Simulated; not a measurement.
# MgNi3C (Pm-3m): a series of runs

The runs below take MgNi3C through single point, with PBEsol.

Program: an electronic-structure code. These are calculated values, not measurements. Logs are shortened: lines on timing, memory, paths and dates and some standing lists are left out, and cuts for length are marked.

## 1. Starting point

The structure is cubic, space group Pm-3m (No. 221). Conventional cell: a = 3.809 Å, b = 3.809 Å, c = 3.809 Å, α = 90.00°, β = 90.00°, γ = 90.00°. Ni (site symmetry 4/mmm) has 2 C at 1.90 Å as nearest neighbours. Mg (site symmetry m-3m) is surrounded by 12 Ni at 2.69 Å. Around C (site symmetry m-3m) lie 6 Ni at 1.90 Å.

## 2. Single point, PBEsol, collinear spin, antiferromagnetic start

input.yaml

```yaml
crystal:
  lattice:
    - [3.8089, 0.0, 0.0]
    - [0.0, 3.8089, 0.0]
    - [0.0, 0.0, 3.8089]
  atoms:
    - { symbol: Ni, position: [0.5, 0.5, 0.0], spin: 1.0 }
    - { symbol: Ni, position: [0.5, 0.0, 0.5], spin: -1.0 }
    - { symbol: Ni, position: [0.0, 0.5, 0.5], spin: 1.0 }
    - { symbol: Mg, position: [0.0, 0.0, 0.0] }
    - { symbol: C, position: [0.5, 0.5, 0.5] }
hamiltonian:
  xc: pbesol
  pseudopotentials: { kind: paw }
magnetization:
  spin_polarized: true
kpoints:
  mp_grid: { grid: [7, 7, 7] }
scf:
  occupations: { method: fermi_dirac, width: 0.05 }
output:
  forces: true
  stress: true
  eigenvalues: true
```

Potentials or basis: built-in PAW.

On the command line:

```console
$ dft run input.yaml --threads 2 --pin off --max-ram 5632MiB --backend cpu --events-out ev --progress --plain --runs-dir out
```

The log of the run:

```text
Warning: RAYON_NUM_THREADS=2 ignored (pool sized by the plan → 2); use --threads N
Engine: dft, aarch64-unknown-linux-gnu
Pseudopotentials: kind: paw
Pseudopotential: Ni, paw, valence charge 18, recommended cutoff 420 eV (normal), Ni.paw
Pseudopotential: Mg, paw, valence charge 10, recommended cutoff 420 eV (normal), Mg.paw
Pseudopotential: C, paw, valence charge 4, recommended cutoff 420 eV (normal), C.paw
Functional definition: PBEsol
  exchange = pbesol_x
  correlation = pbesol_c
Crystal: 5 atoms, lattice volume = 55.258 Å³
Basis set: ecut = 420 eV, 1045 PW (Γ), exchange–correlation on 54×54×54 points (8 copies of the dense FFT grid, shifted against one another)
Bands: 43, of which v1, the nominal top of the filled ones, is band 34 counted from 1 (33 counted from 0)
Symmetry: 16 space group operations
Space group: P4/mmm (ITA 123), of the structure as read, at distance tolerance 3.8e-5 Å
Magnetic group: BNS 123.339 (UNI 999), of the structure as read, at distance tolerance 3.8e-5 Å
k-points: 40 of 343
Non-local potential: Ni, projectors of the file, l = 0: 3, l = 1: 2, l = 2: 3, l = 3: 1
Non-local potential: Mg, projectors of the file, l = 0: 3, l = 1: 2, l = 2: 1
Non-local potential: C, projectors of the file, l = 0: 2, l = 1: 2, l = 2: 1
PAW form: soft (Blöchl's): semilocal exchange-correlation on the pseudo side does not see the compensation charge
PAW frozen core: Ni, regenerated for the run's functional, and the local potential with it (the file was generated under x = pbe(κ = 0.804, μ = 0.2195149727645171), c = pbe(β = 0.06672455060314922))
PAW frozen core: Mg, regenerated for the run's functional, and the local potential with it (the file was generated under x = pbe(κ = 0.804, μ = 0.2195149727645171), c = pbe(β = 0.06672455060314922))
PAW frozen core: C, regenerated for the run's functional, and the local potential with it (the file was generated under x = pbe(κ = 0.804, μ = 0.2195149727645171), c = pbe(β = 0.06672455060314922))
PAW one-centre angular grid: Ni, 590 points (default); XC on 64 Gauss nodes
PAW one-centre angular grid: Mg, 110 points (default); XC on 64 Gauss nodes
PAW one-centre angular grid: C, 110 points (default); XC on 64 Gauss nodes
Initial density: superposition of atomic densities (chi_scale 0.1, normalization cell, long waves kept (reshape's long-wave potential 0.01 eV rms))
Starting moments: Σ|m| = 3 μB on 3 of 5 sites
Initial wavefunctions: pseudopotential atomic-orbital guess
Functional: x = pbesol(κ = 0.804, μ = 0.12345679012345678), c = pbesol(β = 0.046)
SCF iter   1: F=—  HF=-19571.970696 eV  |F-HF|=—  |Δ(HF+E_count)|=         —  Δρ=9.64e-2 (↑9.64e-2 ↓8.45e-2)  dr2=4.91e0  dr2_m=2.32e0  M=0.602 μB ∫|m|=1.111 μB  β_m=0.30  ethr=3.10e-3  ⟨swp⟩=5.7  Hψ=11696  notcnv=0
Mixer restart at iter 1: flushing history
preconditioner: auto → Kerker (q_TF=auto, 2.824 Å⁻¹)  [metal: Δε(μ)=0.003 eV  Ē_g=8.180 eV  σ=0.050 eV  W_gap=0.01  n_scr=18 (ndim 8)  ℏωp=30.0 eV  f_vac=0.000  D(μ)=6.20/eV (n_scr^D=80)]
spin=Collinear: Kerker preconditioning applied to the charge; magnetization (m = ρ↑ − ρ↓) channel mixes plain (no charge-response kernel on spin).
SCF iter   2: F=—  HF=-19570.432744 eV  |F-HF|=—  |Δ(HF+E_count)|=    1.54e0  Δρ=6.65e-2 (↑5.90e-2 ↓6.65e-2)  dr2=5.02e-1  dr2_m=1.66e0  M=0.374 μB ∫|m|=0.836 μB  β_m=0.40  ethr=3.10e-3  ⟨swp⟩=2.4  Hψ=5847  notcnv=0  defer=161
SCF iter   3: F=—  HF=-19572.283441 eV  |F-HF|=—  |Δ(HF+E_count)|=    1.85e0  Δρ=5.19e-2 (↑4.37e-2 ↓5.19e-2)  dr2=3.67e-1  dr2_m=9.97e-1  M=0.275 μB ∫|m|=0.613 μB  β_m=0.43  ethr=7.39e-4  ⟨swp⟩=2.3  Hψ=5642  notcnv=0  defer=165
SCF iter   4: F=—  HF=-19574.228819 eV  |F-HF|=—  |Δ(HF+E_count)|=    1.95e0  Δρ=3.06e-2 (↑2.12e-2 ↓3.06e-2)  dr2=4.81e-1  dr2_m=2.18e-1  M=0.146 μB ∫|m|=0.273 μB  β_m=0.68  ethr=5.40e-4  ⟨swp⟩=2.8  Hψ=5466  notcnv=0  defer=165
SCF iter   5: F=—  HF=-19574.458025 eV  |F-HF|=—  |Δ(HF+E_count)|=   2.29e-1  Δρ=6.91e-3 (↑6.91e-3 ↓5.45e-3)  dr2=4.64e-2  dr2_m=8.50e-4  M=0.049 μB ∫|m|=0.058 μB  β_m=0.84  ethr=5.40e-4  ⟨swp⟩=3.0  Hψ=6383  notcnv=0  defer=158
SCF iter   6: F=—  HF=-19574.483478 eV  |F-HF|=—  |Δ(HF+E_count)|=   2.55e-2  Δρ=5.05e-3 (↑5.05e-3 ↓4.73e-3)  dr2=3.12e-2  dr2_m=2.29e-4  M=0.024 μB ∫|m|=0.029 μB  β_m=0.91  ethr=6.83e-5  ⟨swp⟩=2.1  Hψ=5211  notcnv=0  defer=158
SCF iter   7: F=—  HF=-19574.487477 eV  |F-HF|=—  |Δ(HF+E_count)|=   4.00e-3  Δρ=5.78e-3 (↑5.78e-3 ↓5.41e-3)  dr2=4.35e-2  dr2_m=3.34e-5  M=0.012 μB ∫|m|=0.015 μB  β_m=0.70  ethr=4.59e-5  ⟨swp⟩=2.2  Hψ=6748  notcnv=0  defer=158
SCF iter   8: F=—  HF=-19574.481918 eV  |F-HF|=—  |Δ(HF+E_count)|=   5.56e-3  Δρ=1.65e-3 (↑1.65e-3 ↓1.51e-3)  dr2=3.68e-3  dr2_m=9.10e-6  M=0.006 μB ∫|m|=0.007 μB  β_m=0.85  ethr=4.59e-5  ⟨swp⟩=2.3  Hψ=4950  notcnv=0  defer=148
SCF iter   9: F=—  HF=-19574.481499 eV  |F-HF|=—  |Δ(HF+E_count)|=   4.19e-4  Δρ=3.07e-4 (↑2.92e-4 ↓3.07e-4)  dr2=1.52e-4  dr2_m=4.68e-7  M=0.002 μB ∫|m|=0.002 μB  β_m=0.92  ethr=5.42e-6  ⟨swp⟩=2.1  Hψ=4555  notcnv=0  defer=146
SCF iter  10: F=—  HF=-19574.481474 eV  |F-HF|=—  |Δ(HF+E_count)|=   2.50e-5  Δρ=5.07e-5 (↑4.86e-5 ↓5.07e-5)  dr2=4.47e-6  dr2_m=1.28e-7  M=0.001 μB ∫|m|=0.001 μB  β_m=0.95  ethr=2.23e-7  ⟨swp⟩=2.2  Hψ=4748  notcnv=0  defer=146
SCF iter  11: F=—  HF=-19574.481435 eV  |F-HF|=—  |Δ(HF+E_count)|=   3.83e-5  Δρ=6.71e-5 (↑6.71e-5 ↓5.86e-5)  dr2=6.69e-6  dr2_m=4.74e-8  M=0.000 μB ∫|m|=0.000 μB  β_m=0.95  ethr=6.57e-9  ⟨swp⟩=2.1  Hψ=5384  notcnv=0  defer=146
SCF iter  12: F=—  HF=-19574.481435 eV  |F-HF|=—  |Δ(HF+E_count)|=   3.74e-7  Δρ=3.31e-5 (↑2.94e-5 ↓3.31e-5)  dr2=1.58e-6  dr2_m=1.02e-8  M=0.000 μB ∫|m|=0.000 μB  β_m=0.81  ethr=6.57e-9  ⟨swp⟩=2.0  Hψ=4274  notcnv=0  defer=146
SCF iter  13: F=—  HF=-19574.481435 eV  |F-HF|=—  |Δ(HF+E_count)|=   2.96e-7  Δρ=1.54e-5 (↑1.54e-5 ↓1.19e-5)  dr2=2.29e-7  dr2_m=4.21e-9  M=0.000 μB ∫|m|=0.000 μB  β_m=0.91  ethr=2.33e-9  ⟨swp⟩=2.0  Hψ=4481  notcnv=0  defer=146
SCF iter  14: F=—  HF=-19574.481435 eV  |F-HF|=—  |Δ(HF+E_count)|=   5.43e-8  Δρ=8.79e-6 (↑7.34e-6 ↓8.79e-6)  dr2=9.35e-8  dr2_m=1.35e-9  M=0.000 μB ∫|m|=0.000 μB  β_m=0.95  ethr=3.37e-10  ⟨swp⟩=2.1  Hψ=4248  notcnv=0  defer=146
SCF iter  15: F=—  HF=-19574.481435 eV  |F-HF|=—  |Δ(HF+E_count)|=   7.09e-9  Δρ=2.47e-6 (↑2.47e-6 ↓2.29e-6)  dr2=7.96e-9  dr2_m=2.75e-10  M=0.000 μB ∫|m|=0.000 μB  β_m=0.98  ethr=1.37e-10  ⟨swp⟩=2.0  Hψ=4409  notcnv=0  defer=146
SCF iter  16: F=-19574.481435 eV  HF=-19574.481435 eV  |F-HF|=4.94e-9  |Δ(HF+E_count)|=  3.78e-10  Δρ=1.76e-6 (↑1.71e-6 ↓1.76e-6)  dr2=4.96e-9  dr2_m=9.59e-12  M=0.000 μB ∫|m|=0.000 μB  ethr=1.17e-11  ⟨swp⟩=7.5  Hψ=12242  notcnv=0
SCF 1 converged in 16 iterations: F = -19574.481435 eV  dr2 = 4.96e-9
WARN: the starting moments were not kept: the SCF closed with an absolute magnetisation of 1.3e-5 μB, where they sum to 3 μB in size (3 sites). That is at most 0.1 of that sum. Measured as dr2_m measures the in/out step, that magnetisation stands 1.2e-10 eV from none, at or under the dr2_threshold of 1.0e-7 eV: it is no larger than a step whose dr2_m would equal this threshold. The system may hold no moment; this SCF shows only that its start led to no more than that. To try another start: raise the starting moments (crystal.atoms[].spin, magnetization.per_species, magnetization.initial_magnetization, or on a non-collinear deck that types none of these the spinor_matrix: blocks that start its atoms; where the total moment is fixed, keep their sum and leave initial_magnetization as it is; typed ones take the place of any that the run laid by itself, positive ones on a crystal's lanthanoids without a Hubbard term where scf.initial_density.shell_occupations: [] is typed) or, if the notice of its spin-set hold's release reads "site moments contracting" or "site moments show no strong build", lengthen the hold (scf.mixing.spin_hold: { on: { confirm: 4 } }). Each may lead to a state that holds a moment. A second SCF, from the converged charge density, with the starting moments and any scf.initial_density.shell_occupations laid on it anew, would have followed, and was not run: the deck does not ask for one (magnetization.retry_lost_moments is false, the default). To let it run, set magnetization.retry_lost_moments: true and run the deck again, where that key's refused combinations let it; where memory then withholds it, that run's warning says so.
SCF converged after 16 iterations
Magnetization: 0.0000 μB (34.0000 up, 34.0000 down)
Absolute magnetization: 0.0000 μB (∫|ρ↑−ρ↓|, with the PAW one-centre terms)
Spin contamination: 0.0000 ħ² per cell (⟨S²⟩ above its minimum at these occupations)
Per-site moments (μB) at R_I (Å): [(3.6125194717480797e-6, 0.7855856250000001), (3.5404058013886515e-6, 0.7855856250000001), (3.6125194718183945e-6, 0.7855856250000001), (-1.5042230086769478e-7, 1.1109858452803443), (9.982777773398137e-7, 0.7855856250000001)]
Free energy (F): -19574.481435 eV
Harris-Foulkes:  -19574.481435 eV  (|F-HF|=4.94e-9)
Internal energy: -19574.445047 eV  (E = F + TS)
E sigma→0 (E₀):  -19574.463241 eV
Entropy (-TS):   -0.036387 eV (-7.277 meV/atom)
Fermi energy:    14.378130 eV
--- Per-component energies (eV) ---
  E_band       = -1297.015104
  E_kinetic    = 1016.896823
  E_local      = -13222.872844  (includes V_loc(G=0)·N_el)
  E_nonlocal   = 2036.897442
  E_hartree    = 5454.589558
  E_xc         = -330.944750
  E_vxc        = -426.042338  (∫ρ·V_xc dr)
  E_paw        = -5165.090571  (= ΣΔE_a)
  E_vpaw       = -1611.074041  (= ΣTr[D̂ρ^β])
  E_aug_tail   = 0.001738  (compensation charges beyond the density's cutoff)
  E_ewald      = -9364.594273
  E_core_change = 0.671829  (= ΣΔE_core)
  E_smearing   = -0.036387  (= −TS)
  E_closure    = -0.000000  (closes the sum)
  Σ components = -19574.481435   (vs F -19574.481435, Δ=0.00e0)
--- Forces (eV/Å), atoms counted from 1 ---
  atom   1  Ni     0.00000000     0.00000000    -0.00000000
  atom   2  Ni     0.00000000     0.00000000     0.00000000
  atom   3  Ni     0.00000000     0.00000000     0.00000000
  atom   4  Mg     0.00000000     0.00000000    -0.00000000
  atom   5  C      0.00000000     0.00000000     0.00000000
  max |Σ_I F_I| component: 7.73e-29 eV/Å
--- Stress (GPa, compression-positive) ---
       -5.270938       0.000000       0.000000
        0.000000      -5.271375       0.000000
        0.000000       0.000000      -5.270938
  P = ⅓ Tr σ = -5.2711 GPa (-52.711 kbar)
--- Band table (eV; the first three rows and the last of 80) ---
  k-point 0 ↑: bands = ["-88.5833", "-88.5711", "-88.5711", "-60.2328", "-49.5657", "-49.5657", "-49.5657", "-48.9165", "-48.9165", "-48.9165", "-48.9092", "-48.9092", "-48.9092", "-27.1795", "-27.1795", "-27.1795", "0.8544", "8.1037", "10.9404", "10.9404", "10.9404", "11.0201", "11.0201", "11.0201", "11.3295", "11.3295", "12.7096", "12.7096", "13.0081", "13.0081", "13.0081", "13.6426", "13.6426", "13.6426", "13.9144", "17.6243", "19.3643", "19.3643", "19.6407", "19.6407", "19.6407", "26.0133", "26.0133"]
  k-point 1 ↑: bands = ["-88.5827", "-88.5717", "-88.5711", "-60.2328", "-49.5655", "-49.5655", "-49.5654", "-48.9169", "-48.9163", "-48.9162", "-48.9096", "-48.9096", "-48.9093", "-27.1800", "-27.1795", "-27.1795", "0.9807", "8.1583", "10.1448", "10.5487", "10.5487", "11.0537", "11.3392", "11.3392", "11.3656", "11.4533", "12.7106", "12.9274", "12.9716", "13.0179", "13.0179", "13.6427", "13.7779", "13.7779", "13.8452", "17.7665", "18.6058", "19.4437", "19.7372", "19.7372", "20.9398", "24.8117", "24.8487"]
  k-point 2 ↑: bands = ["-88.5813", "-88.5731", "-88.5711", "-60.2328", "-49.5652", "-49.5652", "-49.5646", "-48.9179", "-48.9154", "-48.9154", "-48.9108", "-48.9108", "-48.9094", "-27.1812", "-27.1795", "-27.1795", "1.3004", "7.9174", "9.5048", "10.1891", "10.1891", "11.1346", "11.1593", "11.5291", "11.5291", "11.7810", "12.7067", "12.8773", "12.8842", "13.0167", "13.0167", "13.6431", "13.6496", "14.1368", "14.1368", "17.8570", "18.3400", "19.7026", "19.9336", "19.9336", "22.9353", "23.0041", "23.5166"]
  k-point 39 ↓: bands = ["-88.5756", "-88.5750", "-88.5750", "-60.2326", "-49.6220", "-49.5345", "-49.5345", "-48.9399", "-48.9396", "-48.9396", "-48.8885", "-48.8885", "-48.8881", "-27.1814", "-27.1813", "-27.1813", "3.1642", "7.5026", "7.5026", "7.5568", "10.5661", "11.7940", "11.9616", "11.9617", "12.2727", "12.2727", "12.3535", "12.8337", "12.8337", "13.0345", "13.3525", "13.3525", "13.7069", "14.1400", "14.1400", "15.7156", "15.7156", "16.0218", "19.3107", "23.2624", "23.6024", "23.6024", "27.7696"]
```

Run time: 26 s. Hardware: 2 threads of Arm Neoverse V2, shared host; peak memory 0.52 GiB.

What came out:

```yaml
Free_energy: -19574.4814 eV
Pressure: -5.3 GPa
Band_gap_on_the_k_mesh: none (metal or under the smearing width)
Net_moment: 0.00 μB per cell
Absolute_moment: 0.00 μB per cell
```

Caveat: the PAW data sets come from PBE, with cores solved anew for the run's functional, which leaves a small shift of forces and pressure; the starting moments weren't kept.

## 3. Single point, PBEsol, collinear spin, ferrimagnetic start

input.yaml: that of step 2 with these lines changed.

```diff
@@ -7,3 +7,3 @@
     - { symbol: Ni, position: [0.5, 0.5, 0.0], spin: 1.0 }
-    - { symbol: Ni, position: [0.5, 0.0, 0.5], spin: -1.0 }
+    - { symbol: Ni, position: [0.5, 0.0, 0.5], spin: -0.5 }
     - { symbol: Ni, position: [0.0, 0.5, 0.5], spin: 1.0 }
```

Potentials or basis: built-in PAW.

On the command line:

```console
$ dft run input.yaml --threads 2 --pin off --max-ram 5632MiB --backend cpu --events-out ev --progress --plain --runs-dir out
```

It took 27 s on 2 threads of Arm Neoverse V2, shared host; peak memory 0.52 GiB.

It converged, with:

| Property | Result |
| --- | --- |
| Free energy | -19574.4814 eV |
| Pressure | -5.3 GPa |
| Band gap on the k mesh | none (metal or under the smearing width) |
| Net moment | 0.00 μB per cell |
| Absolute moment | 0.00 μB per cell |

Levels at points of the mesh, in eV from the Fermi level:
Spin up:
```tsv
k point	band 30	band 31	band 32	band 33	band 34	band 35	band 36	band 37	band 38	band 39
(0.00, 0.00, 0.00)	-1.37	-1.37	-0.74	-0.74	-0.74	-0.46	3.25	4.99	4.99	5.26
```
Spin down:
| k point | band 30 | band 31 | band 32 | band 33 | band 34 | band 35 | band 36 | band 37 | band 38 | band 39 |
| --- | --- | --- | --- | --- | --- | --- | --- | --- | --- | --- |
| (0.00, 0.00, 0.00) | -1.37 | -1.37 | -0.74 | -0.74 | -0.74 | -0.46 | 3.25 | 4.99 | 4.99 | 5.26 |

Caveat: the PAW data sets come from PBE, with cores solved anew for the run's functional, which leaves a small shift of forces and pressure; the starting moments weren't kept.

## 4. Single point, PBEsol, collinear spin, random start

input.yaml: that of step 3 with these lines changed.

```diff
@@ -6,5 +6,5 @@
   atoms:
-    - { symbol: Ni, position: [0.5, 0.5, 0.0], spin: 1.0 }
-    - { symbol: Ni, position: [0.5, 0.0, 0.5], spin: -0.5 }
-    - { symbol: Ni, position: [0.0, 0.5, 0.5], spin: 1.0 }
+    - { symbol: Ni, position: [0.5, 0.5, 0.0], spin: -0.99 }
+    - { symbol: Ni, position: [0.5, 0.0, 0.5], spin: 0.75 }
+    - { symbol: Ni, position: [0.0, 0.5, 0.5], spin: 0.04 }
     - { symbol: Mg, position: [0.0, 0.0, 0.0] }
```

On the command line:

```console
$ dft run input.yaml --threads 2 --pin off --max-ram 5632MiB --backend cpu --events-out ev --progress --plain --runs-dir out
```

Run time: 44 s. Hardware: 2 threads of Arm Neoverse V2, shared host; peak memory 0.63 GiB.

Results (log left out):

* Free energy: -19574.4814 eV
* Pressure: -5.3 GPa
* Band gap on the k mesh: none (metal or under the smearing width)
* Net moment: 0.00 μB per cell
* Absolute moment: 0.00 μB per cell

Levels at points of the mesh, in eV from the Fermi level:
Spin up:
```
           k point  band 32  band 33  band 34  band 35  band 36  band 37
(0.00, 0.00, 0.00)    -0.74    -0.74    -0.74    -0.46     3.25     4.99
```
Spin down:
```
           k point  band 31  band 32  band 33  band 34  band 35  band 36  band 37  band 38
(0.00, 0.00, 0.00)    -1.37    -0.74    -0.74    -0.74    -0.46     3.25     4.99     4.99
```

Caveat: the PAW data sets come from PBE, with cores solved anew for the run's functional, which leaves a small shift of forces and pressure; the starting moments weren't kept.

(Continued in part 2 of 2.)
